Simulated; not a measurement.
**HfO2 with Si replacing Hf — gradients around a point defect**

Defect: Si replacing Hf, neutral cell, 48 atoms; a supercell of HfO2 (baddeleyite type, P2_1/c) built from a structure deposited in the COD, with the ions relaxed around the defect (PBE).

```cif
data_structure
_symmetry_space_group_name_H-M 'P 1'
_symmetry_Int_Tables_number 1
_cell_length_a 9.4761
_cell_length_b 8.4981
_cell_length_c 9.4761
_cell_angle_alpha 110.817
_cell_angle_beta 113.644
_cell_angle_gamma 108.209
_cell_volume 553.51
loop_
_atom_site_label
_atom_site_type_symbol
_atom_site_fract_x
_atom_site_fract_y
_atom_site_fract_z
_atom_site_occupancy
Si1 Si 0.11433 0.20782 0.13946 1
Hf2 Hf 0.62842 0.74130 0.15304 1
Hf3 Hf 0.62568 0.24240 0.66058 1
Hf4 Hf 0.12513 0.74459 0.65956 1
Hf5 Hf 0.41295 0.50471 0.62153 1
Hf6 Hf 0.92117 0.01172 0.63893 1
Hf7 Hf 0.91989 0.49528 0.13267 1
Hf8 Hf 0.40867 0.00982 0.13666 1
Hf9 Hf 0.87115 0.75384 0.84061 1
Hf10 Hf 0.37516 0.25861 0.83916 1
Hf11 Hf 0.37848 0.75119 0.34505 1
Hf12 Hf 0.86793 0.25451 0.33301 1
Hf13 Hf 0.58347 0.49961 0.36653 1
Hf14 Hf 0.08505 0.98751 0.35847 1
Hf15 Hf 0.08357 0.49060 0.86098 1
Hf16 Hf 0.57746 0.98826 0.86533 1
O17 O 0.62381 0.46320 0.60887 1
O18 O 0.11741 0.96193 0.60003 1
O19 O 0.13257 0.42974 0.13664 1
O20 O 0.60753 0.96190 0.10608 1
O21 O 0.14462 0.29190 0.36589 1
O22 O 0.64916 0.79752 0.39942 1
O23 O 0.63729 0.28920 0.90315 1
O24 O 0.13653 0.78699 0.90199 1
O25 O 0.43830 0.58893 0.44730 1
O26 O 0.89740 0.04699 0.39680 1
O27 O 0.89245 0.53615 0.90476 1
O28 O 0.37948 0.03769 0.89887 1
O29 O 0.86070 0.72322 0.60350 1
O30 O 0.35331 0.21337 0.58876 1
O31 O 0.35107 0.70750 0.09523 1
O32 O 0.84517 0.20437 0.08980 1
O33 O 0.32009 0.22392 0.19889 1
O34 O 0.84048 0.70624 0.18932 1
O35 O 0.83808 0.20644 0.69840 1
O36 O 0.33211 0.70283 0.69326 1
O37 O 0.48337 0.53949 0.87477 1
O38 O 0.99425 0.05403 0.89702 1
O39 O 0.97749 0.54170 0.37878 1
O40 O 0.48395 0.04201 0.38092 1
O41 O 0.66506 0.79470 0.81736 1
O42 O 0.16127 0.29105 0.80342 1
O43 O 0.15892 0.77858 0.29164 1
O44 O 0.65321 0.28948 0.30343 1
O45 O 0.51126 0.45994 0.11828 1
O46 O 0.01893 0.97096 0.11763 1
O47 O 0.01061 0.45582 0.61751 1
O48 O 0.50557 0.96045 0.62071 1
```

Sites (sets of like atoms) are named by element and the number of their first atom in this list.

The defect sits at fractional position (0.1143, 0.2078, 0.1395).

All values are calculated (DFT, PBE, plane waves and PAW (field gradients read without the response of the frozen cores, which leaves them typically 4 to 6 % off), scalar-relativistic, 420 eV cutoff, Γ-centred 3×4×3 k-points, Fermi–Dirac smearing 0.01 eV), not measured.

V_zz is the principal component of the electric field gradient with the largest magnitude, η = (V_xx − V_yy)/V_zz and C_Q = eQV_zz/h.

Moments used: Q(17O) = -25.58 mb; Q(177Hf) = 3365 mb. A dash for C_Q marks nuclei without such a moment.

Problem. List the sites by distance from the defect with their parameters.

Solution. The run is not spin-polarised.

```tsv
site	atoms alike	distance (Å)	to the next image (Å)	V_zz (10²¹ V/m²)	η	C_Q (MHz)
Si	1	0.00	8.50	1.96	0.42	–
O33	1	1.74	7.74	7.91	0.50	-4.89
O38	1	1.77	7.11	6.69	0.31	-4.14
O46	1	1.82	6.88	4.12	0.53	-2.55
O19	1	1.85	6.66	7.88	0.04	-4.87
O21	1	1.87	7.71	6.12	0.39	-3.79
O32	1	2.39	7.14	1.92	0.18	-1.19
O25	1	2.88	5.70	-4.19	0.26	2.59
Hf9	1	3.11	6.01	15.20	0.63	1237
Hf14	1	3.28	6.33	-13.82	0.71	-1124
Hf13	1	3.49	5.95	-20.1	0.85	-1633
Hf7	1	3.49	5.72	17.94	0.16	1460
Hf3	1	5.18	5.20	14.50	0.45	1179
O37	1	5.39	5.56	1.49	0.53	-0.921
```

The nearest sites are listed, then the nearest (where missing) and the farthest of each element: 14 of 48 sites, with |V_zz| up to 28.3 on the others.

In the pure host the sites of Hf and O aren't cubic and carry a gradient already, which isn't given here, so their values aren't the defect's effect alone.

The impurity has 5 O at 1.74–1.87 Å; also 1 O at 2.39 Å.

The defect repeats with the cell of 48 atoms, so it feels its images. Hf3 and O37 lie about as near to a second image as to the first, so V_zz and η there (zeros too) aren't those beside a lone defect. Without spin–orbit coupling the gradients at and beside Hf can be off by some per cent, at some sites by more. Where η is near 1 the sign of V_zz means little.

Run time: the run behind this (48 atoms in its input) took 27 min of wall time on 4 threads of Arm Neoverse V1, with a peak memory of 6.4 GiB. The command was `dft run input.yaml --threads 4 --pin off --max-ram 8192MiB --backend cpu --events-out ev --progress --plain --runs-dir out`. The machine was shared with other jobs. The program was a development build.
